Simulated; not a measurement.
**ZrPbO3: moving O off its site**

ZrPbO3, Amm2, a = 4.116 Å, b = 5.861 Å, c = 5.995 Å. The structure is a COD entry; whether it is the stable form wasn't checked. The program: PBEsol, PAW, 420 eV, Γ-centred 6×6×6 mesh on 5 atoms, Gaussian smearing 0.05 eV; no spin polarisation.

```
CELL_PARAMETERS angstrom
4.11598 0.00000 0.00000
0.00000 2.93047 2.99744
0.00000 -2.93047 2.99744
ATOMIC_POSITIONS crystal
Zr 0.50000 0.49226 0.49226
Pb 0.00000 0.04978 0.04978
O 0.50000 0.43817 0.97068
O 0.50000 0.97068 0.43817
O 0.00000 0.44211 0.44211
```

Atom 3 (O) moves by x along the unit vector (0.577, 0.577, 0.577), with its periodic images; all else is held. y is the free energy of the cell over the start, F the force along the path summed over the moved atoms.

```tsv
x (Å)	y (meV)	F (eV/Å)
-0.3000	?	?
-0.2250	92.8	0.92
-0.1500	38.3	0.55
-0.0750	8.9	0.25
0.0000	0.0	0.00
0.0750	7.9	-0.20
0.1500	29.6	-0.37
0.2250	63.3	-0.52
0.2625	84.2	-0.59
0.3000	107.9	-0.67
```

Q: Fit y = c2 x² + c3 x³ + c4 x⁴ to the energies of the other rows, give the force constant, and predict energy and force of the missing row.

A: Least squares on the rows shown. y = 1482.6 x² − 1295.5 x³ + 1162.6 x⁴. The force constant is 2 c2 = 2.97 eV/Å² (for all images moving together, not for a lone atom). The force −dy/dx at the missing row is 1.36 eV/Å (computed 1.37). At x = -0.3000 the fit asked for gives 177.8 meV. The run gave 177.9 meV, so the fit is 0.1 meV too low, a small miss on the scale of the series.

Spin–orbit coupling is left out, which can shift energies with elements as heavy as these.

Cost: 10 runs of about 2.9 core-minutes in all, on Arm Neoverse V2 (shared hosts).

The oxygen sits in a single well along this path, but a lopsided one: a shift of 0.2250 Å costs 92.8 meV on the negative side and only 63.3 meV on the positive. The coordinates suggest why. The line runs almost directly from a near Pb neighbour towards a more distant one, so negative x compresses a short Pb–O contact, where closed-shell repulsion rises steeply, while positive x moves the oxygen into more open space. The negative cubic term expresses this asymmetry. The path is also nearly perpendicular to the two short Zr–O bonds, which are therefore bent more than stretched; this probably keeps the force constant well below that for motion along Zr–O.

The uneven Pb–O distances fit the familiar off-centring of Pb(II), in which O 2p states mix with Pb 6s and 6p, though an energy curve alone can't separate that covalency from simple packing. Nor does a restoring force on one oxygen sublattice rule out an instability in which Pb and the oxygens move together, as in octahedral tilting or antipolar Pb displacement.
